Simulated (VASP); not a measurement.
# Input and output of a VASP PBE single-point calculation on AgI (strained database structure)

INCAR

```
LCHARG = .FALSE.
ENCUT = 520
PREC = Accurate
LWAVE = .FALSE.
NBANDS = 16
ISMEAR = -1
NSW = 0
SIGMA = 0.02
IBRION = -1
NELM = 120
GGA = PE
LREAL = .FALSE.
ISIF = 2
EDIFF = 1E-7
LASPH = .TRUE.
```

KPOINTS

```
KPOINTS created by Atomic Simulation Environment
0
Gamma
8 8 8
0 0 0
```

KPOINTS_OPT

```
special points
8
Reciprocal
0.0000000000 0.0000000000 0.0000000000 1
0.5000000000 0.0000000000 0.5000000000 1
0.6250000000 0.2500000000 0.6250000000 1
0.3750000000 0.3750000000 0.7500000000 1
0.5000000000 0.5000000000 0.5000000000 1
0.5000000000 0.2500000000 0.7500000000 1
0.0000000000 0.0000000000 0.5000000000 1
0.0000000000 0.5000000000 0.5000000000 1
```

POSCAR

```
Ag I
 1.0000000000000000
     0.0000000000000000    3.2303846720000000    3.0625565719000001
     3.0625565719000001    0.0000000000000000    3.0625565719000001
     3.0625565719000001    3.2303846720000000    0.0000000000000000
 Ag  I
   1   1
Cartesian
  0.0000000000000000  0.0000000000000000  0.0000000000000000
  3.0625565718999996  3.2303846719999991  3.0625565718999996
```

VASP ran with the recommended PBE PAW datasets (18 valence electrons in the cell).

Command

```
mpirun -np 1 vasp_std
```

From OUTCAR

```
k-points           NKPTS =     59   k-points in BZ     NKDIM =     59   number of bands    NBANDS=     16

   NELECT =      18.0000    total number of electrons

   dimension x,y,z NGX =    36 NGY =   32 NGZ =   36
   dimension x,y,z NGXF=    72 NGYF=   64 NGZF=   72

  energy-cutoff  :      520.00
  volume of cell :       60.60
      direct lattice vectors                 reciprocal lattice vectors
     0.000000000  3.230384672  3.062556572    -0.163262290  0.154780328  0.163262290
     3.062556572  0.000000000  3.062556572     0.163262290 -0.154780328  0.163262290
     3.062556572  3.230384672  0.000000000     0.163262290  0.154780328 -0.163262290

 k-points in reciprocal lattice and weights: KPOINTS created by Atomic Simulation Env
   0.00000000  0.00000000  0.00000000       0.002
   0.12500000  0.00000000  0.00000000       0.016
   0.25000000  0.00000000  0.00000000       0.016
   0.37500000  0.00000000  0.00000000       0.016
   0.50000000  0.00000000  0.00000000       0.008
   0.12500000  0.12500000  0.00000000       0.008
   0.25000000  0.12500000  0.00000000       0.031
   0.37500000  0.12500000 -0.00000000       0.031
   ...

 E-fermi :   4.5996

 k-point     1 :       0.0000    0.0000    0.0000
  band No.  band energies     occupation
      1      -8.4747      2.00000
      2       1.1065      2.00000
      3       1.1118      2.00000
      4       1.1522      2.00000
      5       1.2021      2.00000
      6       1.2021      2.00000
      7       2.8667      2.00000
      8       2.8667      2.00000
      9       3.0354      2.00000
     10       5.1003      0.00000
     11      12.1762      0.00000
     12      12.3877      0.00000
     13      12.3877      0.00000
     14      12.8159      0.00000
     15      13.5795      0.00000
     16      13.8268      0.00000

 k-point     2 :       0.1250    0.0000    0.0000
  band No.  band energies     occupation
      1      -8.4088      2.00000
      2       0.9269      2.00000
      3       0.9876      2.00000
      4       1.0707      2.00000
      5       1.1862      2.00000
      6       1.2203      2.00000
      7       2.2587      2.00000
      8       3.1177      2.00000
      9       3.1693      2.00000
     10       5.9300      0.00000
     11      11.1730      0.00000
     12      11.7389      0.00000
     13      12.1866      0.00000
     14      12.8237      0.00000
     15      13.1228      0.00000
     16      13.3986      0.00000

 k-point     3 :       0.2500    0.0000    0.0000
  band No.  band energies     occupation
      1      -8.2402      2.00000
      2       0.4796      2.00000
      3       0.5985      2.00000
      4       0.7390      2.00000
      5       1.2472      2.00000
      6       1.2745      2.00000
      7       1.7331      2.00000
      8       3.5269      2.00000
      9       3.6253      2.00000
     10       7.1163      0.00000
     11      10.0318      0.00000
     12      10.7156      0.00000
     13      11.0721      0.00000
     14      13.1016      0.00000
     15      13.5285      0.00000
     16      13.6035      0.00000

 k-point     4 :       0.3750    0.0000    0.0000
  band No.  band energies     occupation
      1      -8.0557      2.00000
      2      -0.2305      2.00000
      3       0.3483      2.00000
      4       0.5008      2.00000
      5       1.3217      2.00000
      6       1.3306      2.00000
      7       1.6726      2.00000
      8       3.8405      2.00000
      9       4.0852      2.00000
     10       7.6268      0.00000
     11       9.5598      0.00000
     12       9.9972      0.00000
     13      10.1432      0.00000
     14      13.7185      0.00000
     15      14.4931      0.00000
     16      14.7120      0.00000

 k-point     5 :       0.5000    0.0000    0.0000
  band No.  band energies     occupation
      1      -7.9737      2.00000
      2      -0.5179      2.00000
      3       0.2583      2.00000
      4       0.4156      2.00000
      5       1.3537      2.00000
      6       1.3542      2.00000
      7       1.6802      2.00000
      8       3.9645      2.00000
      9       4.2753      2.00000
     10       7.6227      0.00000
     11       9.4326      0.00000
     12       9.7929      0.00000
     13       9.8470      0.00000
     14      14.5933      0.00000
     15      15.2471      0.00000
     16      15.5782      0.00000

 k-point     6 :       0.1250    0.1250    0.0000
  band No.  band energies     occupation
      1      -8.3826      2.00000
      2       0.6669      2.00000
      3       1.0827      2.00000
      4       1.1585      2.00000
      5       1.1700      2.00000
      6       1.1771      2.00000
      7       2.6033      2.00000
      8       2.7908      2.00000
      9       2.9875      2.00000
     10       6.3165      0.00000
     11      11.3107      0.00000
     12      11.4361      0.00000
     13      11.7023      0.00000
     14      12.0464      0.00000
     15      14.2071      0.00000
     16      14.5909      0.00000

 k-point     7 :       0.2500    0.1250    0.0000
  band No.  band energies     occupation
      1      -8.2488      2.00000
      2       0.2874      2.00000
      3       0.8748      2.00000
      4       0.9743      2.00000
      5       1.2067      2.00000
      6       1.2553      2.00000
      7       1.9815      2.00000
      8       3.0148      2.00000
      9       3.3519      2.00000
     10       7.2893      0.00000
     11       9.9659      0.00000
     12      10.6985      0.00000
     13      11.4725      0.00000
     14      12.3446      0.00000
     15      14.2994      0.00000
     16      14.5780      0.00000

 k-point     8 :       0.3750    0.1250   -0.0000
  band No.  band energies     occupation
      1      -8.0740      2.00000
      2      -0.0972      2.00000
      3       0.4849      2.00000
      4       0.6726      2.00000
      5       1.2736      2.00000
      6       1.3321      2.00000
      7       1.7151      2.00000
      8       3.3492      2.00000
      9       3.7260      2.00000
     10       7.7884      0.00000
     11       9.0508      0.00000
     12      10.4332      0.00000
     13      11.0169      0.00000
     14      12.8831      0.00000
     15      14.8343      0.00000
     16      15.2425      0.00000

 k-point     9 :       0.5000    0.1250    0.0000
  band No.  band energies     occupation
      1      -7.9635      2.00000
      2      -0.3616      2.00000
      3       0.3033      2.00000
      4       0.4829      2.00000
      5       1.3314      2.00000
      6       1.3605      2.00000
      7       1.6715      2.00000
      8       3.6264      2.00000
      9       3.8069      2.00000
     10       7.9208      0.00000
     11       8.6080      0.00000
     12      10.0191      0.00000
     13      11.2204      0.00000
     14      13.7019      0.00000
     15      15.5375      0.00000
     16      15.8682      0.00000

 k-point    10 :      -0.3750    0.1250    0.0000
  band No.  band energies     occupation
      1      -7.9959      2.00000
      2      -0.2598      2.00000
      3       0.3818      2.00000
      4       0.4764      2.00000
      5       1.3283      2.00000
      6       1.3450      2.00000
      7       1.6727      2.00000
      8       3.3613      2.00000
      9       3.9806      2.00000
     10       8.1980      0.00000
     11       8.5190      0.00000
     12       9.8505      0.00000
     13      11.1872      0.00000
     14      14.0867      0.00000
     15      14.5481      0.00000
     16      15.7426      0.00000

 k-point    11 :      -0.2500    0.1250    0.0000
  band No.  band energies     occupation
      1      -8.1469      2.00000
      2       0.1611      2.00000
      3       0.5503      2.00000
      4       0.7620      2.00000
      5       1.2631      2.00000
      6       1.3115      2.00000
      7       1.7666      2.00000
      8       2.9352      2.00000
      9       3.9263      2.00000
     10       7.8354      0.00000
     11       9.1961      0.00000
     12      10.2571      0.00000
     13      10.9074      0.00000
     14      13.1628      0.00000
     15      14.3083      0.00000
     16      15.1123      0.00000

 k-point    12 :      -0.1250    0.1250    0.0000
  band No.  band energies     occupation
      1      -8.3156      2.00000
      2       0.6340      2.00000
      3       0.8030      2.00000
      4       1.0151      2.00000
      5       1.2137      2.00000
      6       1.2551      2.00000
      7       2.1085      2.00000
      8       2.7131      2.00000
      9       3.5929      2.00000
     10       6.7978      0.00000
     11      10.3516      0.00000
     12      11.0305      0.00000
     13      11.2480      0.00000
     14      12.5545      0.00000
     15      13.9852      0.00000
     16      14.3756      0.00000

 ...

  Total       -0.2959605     -0.5530779     -0.2959605      0.0000000     -0.0000000      0.0000000
  in kB       -7.8251344    -14.6232674     -7.8251344      0.0000000     -0.0000000      0.0000000
  external PRESSURE =     -10.0911787 kB  Pullay stress =       0.0000000 kB

 POSITION                                       TOTAL-FORCE (eV/Angst)
 -----------------------------------------------------------------------------------
      0.00000      0.00000      0.00000         0.000000     -0.000000     -0.000000
      3.06256      3.23038      3.06256        -0.000000      0.000000      0.000000
 -----------------------------------------------------------------------------------
    total drift:                                0.000000      0.000000      0.000000

  FREE ENERGIE OF THE ION-ELECTRON SYSTEM (eV)
  ---------------------------------------------------
  free  energy   TOTEN  =        -4.5877407997 eV

  energy  without entropy=       -4.5877407984  energy(sigma->0) =       -4.58774080
```

```
gap between bands v and c : 0.63 eV
least direct gap          : 2.06 eV
pressure                  : -1.0 GPa
```

Band v is the last that the valence electrons fill when counted band by band, and c is the next.

The run took about 48 s on one core of a shared host (Intel Xeon Platinum 8488C) and held 0.24 GiB at most.
